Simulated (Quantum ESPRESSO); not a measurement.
# TiRh (P1) in Quantum ESPRESSO: reference runs

Reference runs on TiRh: the cell as given.

Program: Quantum ESPRESSO 7.5. These are calculated values, not measurements. Logs are shortened: lines on timing, memory, paths and dates and some standing lists are left out, and cuts for length are marked.

## Step 1: The crystal as given

The typed cell holds 2 atoms: a = 2.988 Å, b = 2.988 Å, c = 3.350 Å, α = 90.00°, β = 90.00°, γ = 90.00°.

## Step 2: Single point, PBE

Contents of pw.in:

```
&CONTROL
  calculation = 'scf'
  prefix = 'pwscf'
  outdir = './tmp'
  pseudo_dir = './pseudo'
  tprnfor = .true.
  tstress = .true.
  disk_io = 'low'
/
&SYSTEM
  ibrav = 0
  nat = 2
  ntyp = 2
  ecutwfc = 60
  ecutrho = 440
  nbnd = 22
  occupations = 'smearing'
  smearing = 'fd'
  degauss = 0.00367493
/
&ELECTRONS
  conv_thr = 4d-10
  electron_maxstep = 120
  mixing_beta = 0.5
/
ATOMIC_SPECIES
Ti    47.8670 ti_pbe_v1.4.uspp.F.UPF
Rh   102.9055 Rh_ONCV_PBE-1.0.oncvpsp.upf
CELL_PARAMETERS angstrom
   2.9880000000    0.0000000000    0.0000000000
   0.0000000000    2.9880000000    0.0000000000
   0.0000000000    0.0000000000    3.3500000000
ATOMIC_POSITIONS crystal
Ti     0.6640426900    0.5776854300    0.5766077500
Rh     0.8359573100    0.9223145700    0.9233922500
K_POINTS automatic
9 9 8 0 0 0
```

Contents of pp_density.in:

```
&INPUTPP
  prefix = 'pwscf'
  outdir = './tmp'
  filplot = 'density.dat'
  plot_num = 0
/
&PLOT
  nfile = 1
  filepp(1) = 'density.dat'
  iflag = 3
  output_format = 6
  fileout = 'density.cube'
/
```

Contents of pp_potential.in:

```
&INPUTPP
  prefix = 'pwscf'
  outdir = './tmp'
  filplot = 'potential.dat'
  plot_num = 11
/
&PLOT
  nfile = 1
  filepp(1) = 'potential.dat'
  iflag = 3
  output_format = 6
  fileout = 'potential.cube'
/
```

Potentials or basis: SSSP 1.3 efficiency PBE.

Launch:

```sh
> OMP_NUM_THREADS=1 pw.x -in pw.in > pw.out
> OMP_NUM_THREADS=1 pp.x -in pp_density.in > pp_density.out
> OMP_NUM_THREADS=1 pp.x -in pp_potential.in > pp_potential.out
```

pw.out:

```text
This program is part of the open-source Quantum ESPRESSO suite
     for quantum simulation of materials; please cite
[... 6 lines left out ...]
     --------------------
     sticks:   dense  smooth     PW     G-vecs:    dense   smooth      PW
     Sum        1109     601    185                31391    12631    2161

     Using Slab Decomposition

     bravais-lattice index     =            0
     lattice parameter (alat)  =       5.6465  a.u.
     unit-cell volume          =     201.8378 (a.u.)^3
     number of atoms/cell      =            2
     number of atomic types    =            2
     number of electrons       =        29.00
     number of Kohn-Sham states=           22
     kinetic-energy cutoff     =      60.0000  Ry
     charge density cutoff     =     440.0000  Ry
     scf convergence threshold =      4.0E-10
     mixing beta               =       0.5000
     number of iterations used =            8  plain     mixing
     Exchange-correlation= PBE
                           (   1   4   3   4   0   0   0)

     celldm(1)=   5.646502  celldm(2)=   0.000000  celldm(3)=   0.000000
     celldm(4)=   0.000000  celldm(5)=   0.000000  celldm(6)=   0.000000

     crystal axes: (cart. coord. in units of alat)
               a(1) = (   1.000000   0.000000   0.000000 )
               a(2) = (   0.000000   1.000000   0.000000 )
               a(3) = (   0.000000   0.000000   1.121151 )

     reciprocal axes: (cart. coord. in units 2 pi/alat)
               b(1) = (  1.000000  0.000000  0.000000 )
               b(2) = (  0.000000  1.000000  0.000000 )
               b(3) = (  0.000000  0.000000  0.891940 )

     PseudoPot. # 1 for Ti read from file:
     ti_pbe_v1.4.uspp.F.UPF
     Pseudo is Ultrasoft + core correction, Zval = 12.0
     Generated by new atomic code, or converted to UPF format
     Using radial grid of  851 points,  6 beta functions with:
                l(1) =   0
                l(2) =   0
                l(3) =   1
                l(4) =   1
                l(5) =   2
                l(6) =   2
     Q(r) pseudized with  6 coefficients,  rinner =    1.000   1.000   1.000
                                                       1.000   1.000

     PseudoPot. # 2 for Rh read from file:
     Rh_ONCV_PBE-1.0.oncvpsp.upf
     Pseudo is Norm-conserving, Zval = 17.0
     Generated using ONCVPSP code by D. R. Hamann
     Using radial grid of 1442 points,  6 beta functions with:
                l(1) =   0
                l(2) =   0
                l(3) =   1
                l(4) =   1
                l(5) =   2
                l(6) =   2

     atomic species   valence    mass     pseudopotential
     Ti               12.00    47.86700     Ti( 1.00)
     Rh               17.00   102.90550     Rh( 1.00)

     No symmetry found

   Cartesian axes

     site n.     atom                  positions (alat units)
         1        Ti     tau(   1) = (   0.6640427   0.5776854   0.6464645  )
         2        Rh     tau(   2) = (   0.8359573   0.9223146   1.0352624  )

     number of k points=   325  Fermi-Dirac smearing, width (Ry)=  0.0037

     Number of k-points >= 100: set verbosity='high' to print them.

     Dense  grid:    31391 G-vectors     FFT dimensions: (  40,  40,  45)

     Smooth grid:    12631 G-vectors     FFT dimensions: (  27,  27,  32)

     Check: negative core charge=   -0.000004

     Initial potential from superposition of free atoms

     starting charge      27.9995, renormalised to      29.0000

     negative rho (up, down):  1.062E-03 0.000E+00
     Starting wfcs are   20 randomized atomic wfcs +    2 random wfcs

     Self-consistent Calculation

     iteration #  1     ecut=    60.00 Ry     beta= 0.50
     Davidson diagonalization with overlap
     ethr =  1.00E-02,  avg # of iterations =  4.4

     negative rho (up, down):  4.081E-04 0.000E+00

     total energy              =    -334.82183555 Ry
     estimated scf accuracy    <       1.79522603 Ry

     iteration #  2     ecut=    60.00 Ry     beta= 0.50
     Davidson diagonalization with overlap
     ethr =  6.19E-03,  avg # of iterations =  2.0

     negative rho (up, down):  6.033E-04 0.000E+00

     total energy              =    -335.51620514 Ry
     estimated scf accuracy    <       3.62326546 Ry

     iteration #  3     ecut=    60.00 Ry     beta= 0.50
     Davidson diagonalization with overlap
     ethr =  6.19E-03,  avg # of iterations =  1.8

     negative rho (up, down):  6.967E-04 0.000E+00

     total energy              =    -335.74008757 Ry
     estimated scf accuracy    <       0.23581758 Ry

     iteration #  4     ecut=    60.00 Ry     beta= 0.50
     Davidson diagonalization with overlap
     ethr =  8.13E-04,  avg # of iterations =  2.1

     negative rho (up, down):  6.397E-04 0.000E+00

     total energy              =    -335.79856694 Ry
     estimated scf accuracy    <       0.08317424 Ry

     iteration #  5     ecut=    60.00 Ry     beta= 0.50
     Davidson diagonalization with overlap
     ethr =  2.87E-04,  avg # of iterations =  1.1

     negative rho (up, down):  6.148E-04 0.000E+00

     total energy              =    -335.80143775 Ry
     estimated scf accuracy    <       0.00688430 Ry

     iteration #  6     ecut=    60.00 Ry     beta= 0.50
     Davidson diagonalization with overlap
     ethr =  2.37E-05,  avg # of iterations =  2.2

     negative rho (up, down):  6.178E-04 0.000E+00

     total energy              =    -335.80272922 Ry
     estimated scf accuracy    <       0.00101085 Ry

     iteration #  7     ecut=    60.00 Ry     beta= 0.50
     Davidson diagonalization with overlap
     ethr =  3.49E-06,  avg # of iterations =  2.1

     negative rho (up, down):  6.155E-04 0.000E+00

     total energy              =    -335.80292156 Ry
     estimated scf accuracy    <       0.00009904 Ry

     iteration #  8     ecut=    60.00 Ry     beta= 0.50
     Davidson diagonalization with overlap
     ethr =  3.42E-07,  avg # of iterations =  1.4

     negative rho (up, down):  6.151E-04 0.000E+00

     total energy              =    -335.80293808 Ry
     estimated scf accuracy    <       0.00000203 Ry

     iteration #  9     ecut=    60.00 Ry     beta= 0.50
     Davidson diagonalization with overlap
     ethr =  6.99E-09,  avg # of iterations =  2.0

     negative rho (up, down):  6.149E-04 0.000E+00

     total energy              =    -335.80293856 Ry
     estimated scf accuracy    <       0.00000027 Ry

     iteration # 10     ecut=    60.00 Ry     beta= 0.50
     Davidson diagonalization with overlap
     ethr =  9.19E-10,  avg # of iterations =  1.4

     negative rho (up, down):  6.149E-04 0.000E+00

     total energy              =    -335.80293861 Ry
     estimated scf accuracy    <       0.00000002 Ry

     iteration # 11     ecut=    60.00 Ry     beta= 0.50
     Davidson diagonalization with overlap
     ethr =  7.07E-11,  avg # of iterations =  1.4

     negative rho (up, down):  6.149E-04 0.000E+00

     End of self-consistent calculation

     Number of k-points >= 100: set verbosity='high' to print the bands.

     the Fermi energy is    19.3249 ev

!    total energy              =    -335.80293862 Ry
     estimated scf accuracy    <          1.8E-10 Ry
     smearing contrib. (-TS)   =      -0.00140736 Ry
     internal energy E=F+TS    =    -335.80153126 Ry

     The total energy is F=E-TS. E is the sum of the following terms:
     one-electron contribution =    -134.36504172 Ry
     hartree contribution      =      81.81938445 Ry
     xc contribution           =     -40.87115365 Ry
     ewald contribution        =    -242.38472033 Ry

     convergence has been achieved in  11 iterations

     negative rho (up, down):  6.149E-04 0.000E+00

     Forces acting on atoms (cartesian axes, Ry/au):

     atom    1 type  1   force =    -0.36516300   -0.56171558   -0.68185254
     atom    2 type  2   force =     0.36516300    0.56171558    0.68185254

     Total force =     1.351881     Total SCF correction =     0.000024

     Computing stress (Cartesian axis) and pressure

     negative rho (up, down):  6.149E-04 0.000E+00
          total   stress  (Ry/bohr**3)                   (kbar)     P=     1034.07
   0.00240961   0.00242458   0.00298740          354.47      356.67      439.46
   0.00242458   0.00885034   0.00514371          356.67     1301.93      756.67
   0.00298740   0.00514371   0.00982837          439.46      756.67     1445.80

=------------------------------------------------------------------------------=
   JOB DONE.
=------------------------------------------------------------------------------=
```

pp_density.out:

```text
This program is part of the open-source Quantum ESPRESSO suite
     for quantum simulation of materials; please cite
         "P. Giannozzi et al., J. Phys.:Condens. Matter 21 395502 (2009);
         "P. Giannozzi et al., J. Phys.:Condens. Matter 29 465901 (2017);
         "P. Giannozzi et al., J. Chem. Phys. 152 154105 (2020);
     in publications or presentations arising from this work. More details at

     IMPORTANT: XC functional enforced from input :
     Exchange-correlation= PBE
                           (   1   4   3   4   0   0   0)
     Any further DFT definition will be discarded
     Please, verify this is what you really want

     G-vector sticks info
     --------------------
     sticks:   dense  smooth     PW     G-vecs:    dense   smooth      PW
     Sum        1109     601    185                31391    12631    2161

     Using Slab Decomposition

     Check: negative core charge=   -0.000004

     negative rho (up, down):  6.149E-04 0.000E+00

     Calling punch_plot, plot_num =   0
     Writing data to file  density.dat
     Reading data from file  density.dat

     Writing data to be plotted to file density.cube
     Plot Type: 3D                     Output format: Gaussian cube

=------------------------------------------------------------------------------=
   JOB DONE.
=------------------------------------------------------------------------------=
```

pp_potential.out:

```text
This program is part of the open-source Quantum ESPRESSO suite
     for quantum simulation of materials; please cite
         "P. Giannozzi et al., J. Phys.:Condens. Matter 21 395502 (2009);
         "P. Giannozzi et al., J. Phys.:Condens. Matter 29 465901 (2017);
         "P. Giannozzi et al., J. Chem. Phys. 152 154105 (2020);
     in publications or presentations arising from this work. More details at

     IMPORTANT: XC functional enforced from input :
     Exchange-correlation= PBE
                           (   1   4   3   4   0   0   0)
     Any further DFT definition will be discarded
     Please, verify this is what you really want

     G-vector sticks info
     --------------------
     sticks:   dense  smooth     PW     G-vecs:    dense   smooth      PW
     Sum        1109     601    185                31391    12631    2161

     Using Slab Decomposition

     Check: negative core charge=   -0.000004

     negative rho (up, down):  6.149E-04 0.000E+00

     Calling punch_plot, plot_num =  11
     Writing data to file  potential.dat
     Reading data from file  potential.dat

     Writing data to be plotted to file potential.cube
     Plot Type: 3D                     Output format: Gaussian cube

=------------------------------------------------------------------------------=
   JOB DONE.
=------------------------------------------------------------------------------=
```

Wall time 80 s (1 thread of AMD EPYC 9R14 (Zen 4), shared host); peak memory 0.31 GiB.

What came out:

```yaml
Free_energy: -4568.8317 eV
Pressure: 103.4 GPa
Largest_force: 24.578 eV/Å
Band_gap_on_the_k_mesh: none (metal or under the smearing width)
```

Forces on the atoms (eV/Å):
```
Ti   -9.389 -14.442 -17.531
Rh    9.389  14.442  17.531
```

Stress tensor (GPa, compression positive):
```
 35.45  35.67  43.95
 35.67 130.19  75.67
 43.95  75.67 144.58
```

Levels at points of the mesh, in eV from the Fermi level:
| k point | band 11 | band 12 | band 13 | band 14 | band 15 | band 16 | band 17 | band 18 | band 19 | band 20 |
| --- | --- | --- | --- | --- | --- | --- | --- | --- | --- | --- |
| (0.00, 0.00, 0.00) | -6.24 | -5.35 | -4.84 | -3.35 | -0.22 | 0.85 | 3.02 | 3.14 | 6.01 | 9.46 |
| (0.00, 0.00, -0.50) | -6.25 | -5.74 | -3.63 | -2.95 | -1.57 | 0.80 | 2.28 | 3.88 | 4.82 | 5.20 |

Caveat: the pressure on the cell as given is tens of GPa; forces of over 1 eV/Å show positions far from the minimum, so gaps and moduli don't describe the material at rest.
